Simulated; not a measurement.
A plane-wave DFT run (scalar-relativistic PAW potentials unless the input names others): input and command.

```yaml
crystal:
  lattice:
    - [5.65273991, 0.0, 0.0]
    - [0.0, 5.65273991, 0.0]
    - [0.0, 0.0, 5.65273991]
  atoms:
    - { symbol: Ba, position: [0.0, 0.5, 0.5] }
    - { symbol: Ba, position: [0.5, 0.0, 0.5] }
    - { symbol: Ba, position: [0.5, 0.5, 0.0] }
    - { symbol: Pb, position: [0.0, 0.0, 0.0] }
    - { symbol: O, position: [0.5, 0.5, 0.5] }
basis:
  ecutwfc: 420
kpoints:
  mp_grid: { grid: [8, 8, 8] }
hamiltonian:
  xc: pbesol
scf:
  occupations: { method: gaussian, width: 0.1 }
  conv_thr: 0.3
  max_iter: 75
output:
  forces: true
  eigenvalues: true
  stress: true
```

```bash
dft run input.yaml --threads 1 --pin off --max-ram 1331MiB --backend cpu --events-out ev --progress --plain --runs-dir out
```

Task: What will the program do with this input?

Result: The program refuses it, because of a keyword of another program (scf.conv_thr: not typed → 0.3). Without that key it is accepted.

Abridged log:
```
Error: YAML parse error: error: line 20 column 3: unknown field `conv_thr`, expected one of max_iter, algorithm, n_extra_bands, self_checks, convergence, lower_state_search, omitted_lower_state_checks, lower_solution_reach, mixing, occupations, eigensolver, initial_density, exx
  --> <input>:20:3
   |
18 | scf:
19 |   occupations: { method: gaussian, width: 0.1 }
20 |   conv_thr: 0.3
   |   ^ unknown field `conv_thr`, expected one of max_iter, algorithm, n_extra_bands, self_checks, convergence, lower_state_search, omitted_lower_state_checks, lower_solution_reach, mixing, occupations, eigensolver, initial_density, exx
21 |   max_iter: 75
22 | output:
   |
```